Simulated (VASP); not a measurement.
Wanted: the native input for a VASP 6.6.1 run.

```yaml
Task: single point
Functional: PBE
Potentials_or_basis: VASP PAW PBE potentials, release 64 (Si, Ru_pv)
Cutoff: 520 eV
k_mesh: 14 × 14 × 14
Occupations: gaussian, width 0.1 eV
Spin: no spin polarisation
Dipole_correction: no
Further_INCAR_settings: ALGO = Normal; EDIFF = 1e-06; NBANDS = 16
```

The structure of SiRu lies in POSCAR:

```
SiRu
1.0
    2.9359697289      0.0000000000      0.0000000000
    0.0000000000      2.9359697289      0.0000000000
    0.0000000000      0.0000000000      2.9359697289
Si Ru
1 1
Direct
    0.5000000000      0.5000000000      0.5000000000
    0.0000000000      0.0000000000      0.0000000000
```

The cell comes from a database or a generator and needn't be the stable form of this composition.

One way to write it, as run:

INCAR

```
PREC = Accurate ; ENCUT = 520
EDIFF = 1E-6 ; ISMEAR = 0
SIGMA = 0.1 ; LREAL = False
LASPH = True ; NELM = 100
ALGO = Normal ; ISIF = 2
LWAVE = False ; LCHARG = False
GGA = PE ; NBANDS = 16
```

KPOINTS

```
Automatic mesh
0
Gamma
  14 14 14
```

Potentials or basis: VASP PAW PBE potentials, release 64 (Si, Ru_pv).

The run is started by

```console
$ cat potpaw_PBE.64/Si/POTCAR potpaw_PBE.64/Ru_pv/POTCAR > POTCAR
$ mpirun -np 1 vasp_std > vasp.out
```

It gave:

```yaml
Pressure: 0.0 GPa
Band_gap_on_the_k_mesh: none (metal or under the smearing width)
```

It took 57 s on 1 thread of AMD EPYC 7R43 64-Core Processor (Zen 3), with other jobs on the host, peak memory 0.14 GiB.
